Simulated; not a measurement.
**LDA, PBE, PBEsol and r²SCAN on MgSc**

```
CELL_PARAMETERS angstrom
3.59645 0.00000 0.00000
0.00000 3.59645 0.00000
0.00000 0.00000 3.59645
ATOMIC_POSITIONS crystal
Mg 0.00000 0.00000 0.00000
Sc 0.50000 0.50000 0.50000
```

Atoms are numbered in the order listed.

The conventional cell has a = 3.596 Å, b = 3.596 Å, c = 3.596 Å, α = 90.00°, β = 90.00°, γ = 90.00°. Mg (atom 1) has 8 Sc at 3.11 Å as nearest neighbours. Around Sc (atom 2) lie 8 Mg at 3.11 Å.

The cell is the one relaxed in the Materials Project (mp-1174), not relaxed further here; entries there can be hypothetical.

Spin polarisation is left out, and whether a magnetic state lies lower isn't shown here.

One fixed cell is solved with several functionals by PAW (frozen-core files), scalar-relativistically. A positive pressure means that the functional wants a larger cell.

The PAW files were made with PBE; their cores are remade for each functional.

Numerical set-up: a Γ-centred 11×11×11 k mesh, Fermi–Dirac smearing of 0.03 eV, cutoff 500 eV, no spin polarisation; the PAW files were made with PBE, and the program remakes their frozen cores for this functional.

Cutoffs: r²SCAN 500 eV, LDA 420 eV, PBEsol 420 eV, PBE 420 eV.

```csv
setting,P (GPa),"lowest level at Γ above −25 eV, from the valence-band top or, without a gap, the Fermi level (eV)"
r²SCAN,0.06,-6.36
LDA,-3.49,-5.93
PBEsol,-1.39,-5.95
PBE,0.08,-5.96
```

Time and hardware: 4 timed runs behind this (inputs of 2 atoms) took 3.7 to 15 s of wall time each, on one thread (processor not recorded). Launch command: `dft run input.yaml --threads 1 --pin off --max-ram 2048MiB --backend cpu --events-out ev --progress --plain --runs-dir out`. The program was a development build.
